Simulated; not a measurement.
## Deforming CdTe

```
CELL_PARAMETERS angstrom
4.62467 0.00000 0.00000
-2.31233 4.00508 0.00000
0.00000 0.00000 10.49998
ATOMIC_POSITIONS crystal
Cd 0.00000 0.49363 0.66667
Cd 0.50637 0.50637 0.00000
Cd 0.49363 0.00000 0.33333
Te 0.00000 0.49712 0.16667
Te 0.50288 0.50288 0.50000
Te 0.49712 0.00000 0.83333
```

Atoms are numbered in the order listed.

Structure from Materials Project entry mp-1492 (possibly hypothetical), not relaxed further.

No spin–orbit coupling, which matters for the heavy atoms here.

Computed with an electronic-structure code, DFT, PBE, all-electron PAW with datasets made for the crystal, scalar-relativistic.

The runs use a Γ-centred 9×9×4 k mesh, Fermi–Dirac smearing of 0.03 eV, cutoff 240 eV (chosen by the program for this cell), no spin polarisation.

The unchanged cell is at -0.18 GPa.

In a metal, stresses and small energies carry noise from the k mesh.

x, y and z are the Cartesian axes of the cell as listed; fractional coordinates follow a strain, and an engineering shear is twice the off-diagonal strain component.

(1) With this change (equal xy, yz and zx engineering shear strains of -2 %), what becomes of the energy and stress and forces?

With equal xy, yz and zx engineering shear strains of +1 %: energy change under 1 meV/atom; stress change (xx, yy, zz, yz, xz, xy) 0.02, 0.01, 0.02, -0.26, -0.26, -0.21 GPa, compression positive; change of the force on Cd2 (0.064, -0.031, 0.023) eV/Å.

(2) With this change (equal xy, yz and zx engineering shear strains of +3 %), what becomes of the energy and stress and forces?

(3) With this change (equal xy, yz and zx engineering shear strains of -3 %), what becomes of the energy and stress and forces?

(4) With this change (equal xy, yz and zx engineering shear strains of -1 %), what becomes of the energy and stress and forces?

(5) With this change (equal xy, yz and zx engineering shear strains of +2 %), what becomes of the energy and stress and forces?

Results:

(1) Energy change +3 meV/atom; stress change (xx, yy, zz, yz, xz, xy) 0.03, 0.08, 0.07, 0.56, 0.54, 0.44 GPa, compression positive; change of the force on Cd3 (0.033, 0.118, 0.105) eV/Å.

(2) Energy change +6 meV/atom; stress change (xx, yy, zz, yz, xz, xy) 0.11, 0.12, 0.16, -0.76, -0.74, -0.59 GPa, compression positive; change of the force on Cd2 (0.195, -0.096, 0.065) eV/Å.

(3) Energy change +7 meV/atom; stress change (xx, yy, zz, yz, xz, xy) 0.07, 0.17, 0.17, 0.85, 0.83, 0.68 GPa, compression positive; change of the force on Cd3 (0.052, 0.189, 0.165) eV/Å.

(4) Energy change under 1 meV/atom; stress change (xx, yy, zz, yz, xz, xy) 0.00, 0.02, 0.02, 0.27, 0.27, 0.22 GPa, compression positive; change of the force on Cd3 (0.015, 0.055, 0.050) eV/Å.

(5) Energy change +3 meV/atom; stress change (xx, yy, zz, yz, xz, xy) 0.05, 0.05, 0.07, -0.51, -0.50, -0.40 GPa, compression positive; change of the force on Cd2 (0.129, -0.063, 0.044) eV/Å.

Run times: 7 timed runs behind this (inputs of 6 atoms) took 53 s to 1.7 min of wall time each (median 55 s), on 2 threads of various Intel Xeon processors. Launch command: `dft run input.yaml --threads 2 --pin off --max-ram 6144MiB --backend cpu --events-out ev --progress --plain --runs-dir out`. The hosts were shared, so the times are rough. The program was a development build.
